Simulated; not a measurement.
# How far is PAW off for ScCuS$_{2}$?

```
CELL_PARAMETERS angstrom
3.73330 0.00000 0.00000
-1.86665 3.23313 0.00000
0.00000 0.00000 6.09800
ATOMIC_POSITIONS crystal
Sc 0.00000 0.00000 0.00000
Cu 0.33333 0.66667 0.41260
S 0.33333 0.66667 0.77600
S 0.66667 0.33333 0.25420
```

Atom numbers follow the list: Sc1, Cu2, S3, S4.

The cell is COD entry 1527295, as deposited and not checked against the literature; nothing was relaxed.

All numbers are computed: DFT, PBE, PAW with the program's default frozen-core files, scalar-relativistic; DFT, PBE, all-electron PAW with datasets made for the crystal, scalar-relativistic; DFT, PBE, all-electron LAPW, scalar-relativistic.

For PAW: a Γ-centred 10×10×6 k mesh, Fermi–Dirac smearing of 0.05 eV, cutoff 420 eV, no spin polarisation. The crystal-made all-electron datasets (AE datasets) take a cutoff of 320 eV at this cell. LAPW targets a basis error of 1 meV/atom. The runs share mesh, smearing and spin set-up. Plane-wave (PAW) pressures include the program's estimate of the Pulay term.

Stress and pressure are positive in compression.

Levels count from the top of the valence band.

| quantity | PAW | AE datasets | LAPW |
| --- | --- | --- | --- |
| pressure (GPa) | 0.04 | 0.05 | 0.06 |
| force on Sc1, z (eV/Å) | 0.023 | 0.025 | 0.025 |
| force on Cu2, z (eV/Å) | -0.411 | -0.408 | -0.408 |
| force on S3, z (eV/Å) | 0.251 | 0.249 | 0.249 |
| force on S4, z (eV/Å) | 0.137 | 0.134 | 0.135 |
| band gap (eV) | 0.872 | 0.872 | 0.873 |
| highest filled level at M (eV) | -1.173 | -1.171 | -1.171 |
| lowest empty level at M (eV) | 1.182 | 1.182 | 1.183 |
| highest filled level at Γ (eV) | 0.000 | 0.000 | 0.000 |
| lowest empty level at Γ (eV) | 1.552 | 1.552 | 1.553 |
| highest filled level at L (eV) | -0.795 | -0.793 | -0.793 |
| lowest empty level at L (eV) | 0.872 | 0.872 | 0.873 |

PAW's pressure differs from the LAPW value by -0.02 GPa.

Time and hardware: 3 timed runs behind this (inputs of 4 atoms) needed 50 s to 2.4 min of wall time each, on one thread (processor not recorded). The program was a development build.
